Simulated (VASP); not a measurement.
Wanted: the native input for a VASP 6.6.1 run.

```yaml
Task: single point
Functional: PBE
Potentials_or_basis: VASP PAW PBE potentials, release 64 (Ga_d, N)
Cutoff: 520 eV
k_mesh: 12 × 12 × 12
Occupations: gaussian, width 0.02 eV
Spin: no spin polarisation
Dipole_correction: no
Further_INCAR_settings: ALGO = Fast; EDIFF = 1e-06; NBANDS = 16
```

The structure of GaN lies in POSCAR:

```
GaN
1.0
    2.7887866561      0.0000000000      0.0000000000
   -1.3862653960      2.4198345532      0.0000000000
   -0.7012606300     -1.2099172765      3.3608778625
Ga N
1 1
Direct
    0.9796430000      0.9834990000      0.0018060000
    0.6685060000      0.3323850000      0.9849990000
```

The cell comes from a database or a generator and needn't be the stable form of this composition.

The cell isn't the ideal one: B replaced by Ga, lengths x 1.147, strained and moved within the space group.

One way to write it, as run:

INCAR

```
PREC = Accurate
ENCUT = 520
EDIFF = 1E-6
ISMEAR = 0
SIGMA = 0.02
LREAL = F
LASPH = T
NELM = 100
ALGO = Fast
ISIF = 2
LWAVE = F
LCHARG = T
GGA = PE
LELF = T
LVHAR = T
NBANDS = 16
```

KPOINTS

```
regular mesh
0
Gamma
  12 12 12
```

Potentials or basis: VASP PAW PBE potentials, release 64 (Ga_d, N).

Run with:

```bash
$ cat potpaw_PBE.64/Ga_d/POTCAR potpaw_PBE.64/N/POTCAR > POTCAR
$ mpirun -np 1 vasp_std > vasp.out
```

It gave:

- Pressure: 116.2 GPa
- Largest force: 4.927 eV/Å
- Band gap on the k mesh: 1.79 eV, direct

Caveat: the cell as given lies far from equilibrium; so large a pressure means that the cell lies far from this level's equilibrium, or that cutoff or potentials fall short; forces of over 1 eV/Å show positions far from the minimum, so gaps and moduli don't describe the material at rest.

It took 2.7 min on 1 thread of Intel(R) Xeon(R) Platinum 8559C (Emerald Rapids), with other jobs on the host, peak memory 0.4 GiB.
